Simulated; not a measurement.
LiO (Pm-3m); spiral at 0.167 of the way from Γ to M.

```
Li O
1.0
     2.53812    0.00000    0.00000
     0.00000    2.53812    0.00000
     0.00000    0.00000    2.53812
Li O
1 1
Direct
  0.50000 0.50000 0.50000
  0.00000 0.00000 0.00000
```

Geometry: a structure from the Materials Project; nothing is relaxed.

Functional, mesh and filling: PBEsol, 12×12×12 k mesh, Fermi–Dirac smearing of 0.05 eV, spiral q = (0.0833, 0.0833, 0.0000), mesh shifted by (0.5, 0.5, 0.0) steps. PAW means the program on its default frozen-core files. Site moments are integrated in spheres about the atoms. Start moments (μB): O2 1.

The self-consistent cycle went as follows.

| iteration | Harris–Foulkes energy less the last (meV) | density residual (eV) | ∫|m| (μB) |
| --- | --- | --- | --- |
| 1 | -17.905 | 2.3e-01 | 0.9367 |
| 2 | 19.890 | 5.4e-02 | 0.9650 |
| 3 | 13.312 | 1.4e-02 | 0.9781 |
| 4 | 5.605 | 1.6e-04 | 0.9813 |
| 5 | 3.060 | 7.5e-05 | 0.9835 |
| 6 | 1.552 | 3.6e-05 | 0.9848 |
| 7 | 0.005 | 7.5e-07 | 0.9886 |
| 8 | -0.001 | 2.5e-06 | 0.9891 |
| 9 | 0.000 | 6.4e-07 | 0.9892 |
| 10 | 0.000 | 7.6e-08 | 0.9893 |
| 11 | 0.000 | 2.3e-09 | 0.9893 |

Site moments (μB): Li1 -0.01, O2 0.92. Cell moment 0.94 μB in the turning frame.

The PAW files were made with PBE; the program remakes their cores once for the run's functional and then keeps them frozen. The runs typed with the search for lower states off end where their start leads. None of this fixes the real material's magnetic order: only patterns that fit the cell were computed, at zero temperature, with a functional that can overstate moments.

The run behind this (2 atoms in its input) took 11 s of wall time on 2 threads of Arm Neoverse V2, with a peak memory of 0.42 GiB. Command: `dft run input.yaml --threads 2 --pin off --max-ram 5120MiB --backend cpu --events-out ev --progress --plain --runs-dir out`. The host was shared with other jobs. The program was a development build.
